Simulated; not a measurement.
# SnPd$_{3}$: pressure against volume, fitted

```yaml
crystal:
  lattice:
    - [3.96700, 0.00000, 0.00000]
    - [0.00000, 3.96700, 0.00000]
    - [0.00000, 0.00000, 3.96700]
  atoms:
    - { symbol: Sn, position: [0.00000, 0.00000, 0.00000] }
    - { symbol: Pd, position: [0.50000, 0.50000, 0.00000] }
    - { symbol: Pd, position: [0.00000, 0.50000, 0.50000] }
    - { symbol: Pd, position: [0.50000, 0.00000, 0.50000] }
```

Atoms are numbered in the order listed.

The cell is COD entry 9004160, as deposited and not checked against the literature; nothing was relaxed.

Spin polarisation is left out, and whether a magnetic state lies lower isn't shown here.

Spin–orbit coupling is left out, though it moves levels of the heavy atoms by tenths of an eV or more.

All numbers below come from DFT, PBEsol, all-electron LAPW, scalar-relativistic.

The runs use a Γ-centred 8×8×8 k mesh, Fermi–Dirac smearing of 0.05 eV, basis error target 1 meV/atom, no spin polarisation.

The cell is scaled evenly. Fractional coordinates are held (clamped ions).

```json
{"V (Å³/atom)": "14.671", "P (GPa)": "14.33"}
{"V (Å³/atom)": "14.983", "P (GPa)": "9.31"}
{"V (Å³/atom)": "15.295", "P (GPa)": "4.87"}
{"V (Å³/atom)": "15.451", "P (GPa)": "2.84"}
{"V (Å³/atom)": "15.607", "P (GPa)": "0.94"}
{"V (Å³/atom)": "15.763", "P (GPa)": "-0.84"}
{"V (Å³/atom)": "15.919", "P (GPa)": "-2.51"}
{"V (Å³/atom)": "16.544", "P (GPa)": "-8.24"}
```

(1) Fit a third-order Birch–Murnaghan curve to the pressures.

(2) Predict the pressure at the withheld volume, 16.232 Å³/atom.

Results:

(1) P = (3B0/2)(y^(7/2) − y^(5/2))[1 + (3/4)(B0′ − 4)(y − 1)] with y = (V0/V)^(2/3) fits within 0.01 GPa for V0 = 15.689 Å³/atom, B0 = 178.8 GPa and B0′ = 5.30.

(2) There y = 0.9776, so the fit gives -5.56 GPa; the run gave -5.56 GPa.

Cost: 9 timed runs behind this (inputs of 4 atoms) took 70 s to 1.8 min of wall time each (median 83 s), on one thread of Arm Neoverse V1. Launch command: `dft run input.yaml --threads 1 --pin off --max-ram 4096MiB --backend cpu --events-out ev --progress --plain --runs-dir out`. The hosts were shared with other jobs. The program was a development build.
